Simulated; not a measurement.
## Gd3Ni6B6C2 with kpoints.mp_grid.grid changed

Level of theory: PBE, collinear spin, scalar-relativistic; plane waves to 420 eV (PAW set soft_2), k-mesh 5×5×5. These are the settings of the reference run.

Cell:

```
cell
1.0
     3.5838    3.5838    0.0000
     1.7919    1.7919   -5.1553
    -3.5838    7.1675    0.0000
B C Gd Ni
6 2 3 6
Direct
  0.3416 0.3173 0.0002
  0.6888 0.2892 0.3341
  0.0226 0.2892 0.6664
  0.6588 0.6829 0.0002
  0.9778 0.7111 0.3341
  0.3117 0.7111 0.6664
  0.8321 0.0001 0.3365
  0.1683 0.0001 0.6640
  0.0002 0.0001 0.0002
  0.3359 0.0001 0.3288
  0.6645 0.0001 0.6716
  0.4179 0.5001 0.1649
  0.7502 0.5001 0.5002
  0.0826 0.5001 0.8355
  0.5826 0.5001 0.8355
  0.9179 0.5001 0.1649
  0.2502 0.5001 0.5002
```

The reference run of this cell is solved again as a single point with these keys changed:

| key | reference run | changed run |
| --- | --- | --- |
| kpoints.mp_grid.grid | [5, 5, 5] | [3, 3, 3] |

How far do the results move?



| quantity | reference run | changed run |
| --- | --- | --- |
| energy, changed less reference (meV an atom) | 0 | 1.9 |
| largest force (eV/Å) | 0.02 | 0.07 |
| gap on the mesh (eV) | 0.00 | 0.00 |
| moment of the cell (μB) | 21.33 | 21.34 |

The energy moves by 1.9 meV an atom (0.03 eV for the cell). It took 27 iterations.

Caveats: the reference run: Gd without a U keeps its half-filled shell, but its 4f levels lie too near the Fermi level; the reference run: open f or d shells may hold a state above the lowest; a single point, atoms not relaxed again.

Timing: 4 timed runs behind this (inputs of 6 to 18 atoms) took 13 s to 6.5 min of wall time each, on 8 threads of Intel Xeon Platinum 8259CL (Skylake/Cascade Lake). For example: PBE single point (18 atoms), 24 s; PBE cell relaxation (6 atoms), 58 s; PBE relaxation (17 atoms), 6.5 min. Each time covers all that its run computed. The hosts were shared, so the times are rough. The program was a development build.
